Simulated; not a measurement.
Structure: an 8-atom cell of LiLuO2 (I4_1/amd) from a materials database, at its r2SCAN minimum. It is tetragonal, I4_1/amd (No. 141); a = 4.355 Å, c = 9.982 Å in the conventional setting, 11.83 Å³ an atom. Li is surrounded by 4 O at 2.19 Å; Lu is surrounded by 6 O at 2.19–2.25 Å; O is surrounded by 2 Li at 2.19 Å and 3 Lu at 2.19–2.25 Å.

```
Li Lu O
1.0
    -2.17765    2.17765    4.99077
     2.17765   -2.17765    4.99077
     2.17765    2.17765   -4.99077
Li Lu O
2 2 4
Direct
  0.25000 0.75000 0.50000
  0.50000 0.50000 0.00000
  0.00000 0.00000 0.00000
  0.75000 0.25000 0.50000
  0.77489 0.77489 0.00000
  0.22511 0.22511 0.00000
  0.52489 0.02489 0.50000
  0.97511 0.47511 0.50000
```

3 runs of the program on this cell differ in the functional (and in the settings that go with it). Levels are in eV from each run's valence top; v1 is the last filled band, c1 the first empty one.

Run A, mean stress 0.0 GPa (compression positive):
```tsv
point	v4	v3	v2	v1	c1	c2
Γ	-0.64	-0.21	0.00	0.00	4.62	5.07
X	-1.27	-1.27	-0.64	-0.64	6.76	6.76
P	-0.99	-0.99	-0.76	-0.76	6.45	6.45
N	-1.15	-0.93	-0.46	-0.21	6.09	6.43
```

Run B, mean stress +1.0 GPa (compression positive):
```tsv
point	v4	v3	v2	v1	c1	c2
Γ	-0.75	-0.18	0.00	0.00	6.61	7.27
X	-1.54	-1.54	-0.34	-0.34	8.87	8.87
P	-1.02	-1.02	-0.45	-0.45	8.54	8.54
N	-1.46	-0.96	-0.42	-0.23	8.37	8.63
```

Run C, mean stress +3.5 GPa (compression positive):
```tsv
point	v4	v3	v2	v1	c1	c2
Γ	-0.66	-0.21	0.00	0.00	4.01	4.56
X	-1.34	-1.34	-0.58	-0.58	6.17	6.17
P	-1.01	-1.01	-0.70	-0.70	5.86	5.86
N	-1.21	-0.94	-0.46	-0.21	5.59	5.87
```

Question: Match the runs to PBE, r2SCAN, PBE0.

Answer: A is r2SCAN, B is PBE0, C is PBE. In order of the gap: PBE 4.01, r2SCAN 4.62, PBE0 6.61 eV. The stress vanishes for r2SCAN, which relaxed the cell.

No spin polarisation and no zero-point or thermal motion.

The runs are scalar-relativistic, without spin-orbit coupling.

The stress of a hybrid is loosely converged in these runs.

Wall times with 8 atoms in the input: PBE band structure, 8.2 s; r2SCAN single point, 11 s; r2SCAN relaxation, 43 s; PBE relaxation, 43 s; PBE0 single point, 3.7 min. They ran on 4 threads of Arm Neoverse V2. Launch command: `dft run input.yaml --threads 4 --pin off --max-ram 5529MiB --backend cpu --events-out ev --progress --plain --runs-dir out`. Each time covers all that its run computed. The hosts were shared with other jobs. The program was a development build.
